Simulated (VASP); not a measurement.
**MgO2: relaxation of cell and atoms with BEEF-vdW**

MgO2:

```
Mg O
1.0
     4.82861    0.00000    0.00000
     0.00000    4.82861    0.00000
     0.00000    0.00000    4.82861
Mg O
4 8
Direct
  0.00000 0.00000 0.00000
  0.50000 0.00000 0.50000
  0.50000 0.50000 0.00000
  0.00000 0.50000 0.50000
  0.58942 0.91058 0.08942
  0.91058 0.08942 0.58942
  0.08942 0.58942 0.91058
  0.41058 0.41058 0.41058
  0.58942 0.58942 0.58942
  0.91058 0.41058 0.08942
  0.08942 0.91058 0.41058
  0.41058 0.08942 0.91058
```

The cell is a database's computed one.

```json
{"Program": "VASP 6.6.1", "Task": "relaxation of cell and atoms", "Functional": "BEEF-vdW", "Potentials or basis": "VASP PAW PBE potentials, release 64 (Mg, O)", "Cutoff": "600 eV", "k mesh": "6 × 6 × 6", "Occupations": "fermi-dirac, width 0.05 eV", "Spin": "no spin polarisation", "Further INCAR settings": "ALGO = Normal; EDIFF = 1e-06; IBRION = 2; EDIFFG = -0.01; NSW = 40; ISIF = 3"}
```

```
Relaxed volume                         : 9.83 Å³/atom
Relaxed cell                           : a = 4.904 Å, b = 4.904 Å, c = 4.904 Å, α = 90.00°, β = 90.00°, γ = 90.00°
Space group after relaxing (to 0.05 Å) : Pa-3 (No. 205)
Energy gained by relaxing              : 8.9 meV/atom
Ionic steps                            : 5
Pressure after relaxing                : 0.0 GPa
Band gap on the k mesh                 : 3.89 eV, indirect (least direct gap 4.00 eV)
```

The path:
| step | energy change (eV) | largest force (eV/Å) | pressure (GPa) | volume (Å³) |
| --- | --- | --- | --- | --- |
| 1 | 0.0000 | 0.2233 | 6.73 | 112.58 |
| 2 | -0.0719 | 0.5315 | -2.02 | 119.12 |
| 3 | -0.0938 | 0.3075 | 0.67 | 116.91 |
| 4 | -0.1043 | 0.1375 | -0.24 | 118.38 |
| 5 | -0.1067 | 0.0009 | 0.01 | 117.93 |

Final structure:
```
Mg O
1.0
     4.90394    0.00000    0.00000
     0.00000    4.90394    0.00000
     0.00000    0.00000    4.90394
Mg O
4 8
Cartesian
  0.0000 0.0000 0.0000
  2.4520 0.0000 2.4520
  2.4520 2.4520 0.0000
  0.0000 2.4520 2.4520
  2.8897 4.4662 0.4377
  4.4662 0.4377 2.8897
  0.4377 2.8897 4.4662
  2.0143 2.0143 2.0143
  2.8897 2.8897 2.8897
  4.4662 2.0143 0.4377
  0.4377 4.4662 2.0143
  2.0143 0.4377 4.4662
```

Levels at points of the mesh, in eV from the valence-band top:
| k point | band 25 | band 26 | band 27 | band 28 | band 29 | band 30 | band 31 | band 32 |
| --- | --- | --- | --- | --- | --- | --- | --- | --- |
| (0.00, 0.00, 0.00) | -0.43 | -0.43 | 0.00 | 0.00 | 4.46 | 4.46 | 4.46 | 4.50 |
| (0.50, 0.00, 0.00) | -0.65 | -0.65 | -0.11 | -0.11 | 3.94 | 3.94 | 4.36 | 4.36 |
| (0.50, 0.50, 0.00) | -0.46 | -0.46 | -0.46 | -0.46 | 4.15 | 4.15 | 4.15 | 4.15 |
| (0.50, 0.50, 0.50) | -0.53 | -0.53 | -0.53 | -0.53 | 4.41 | 4.41 | 4.41 | 4.41 |

Run time: 5.4 min on 1 thread of Intel(R) Xeon(R) 6975P-C (Granite Rapids), on a shared host, peak memory 0.63 GiB.

Caveat: the PAW data sets were made with another functional, which shifts forces and pressure a little. A k mesh can miss the band edges.
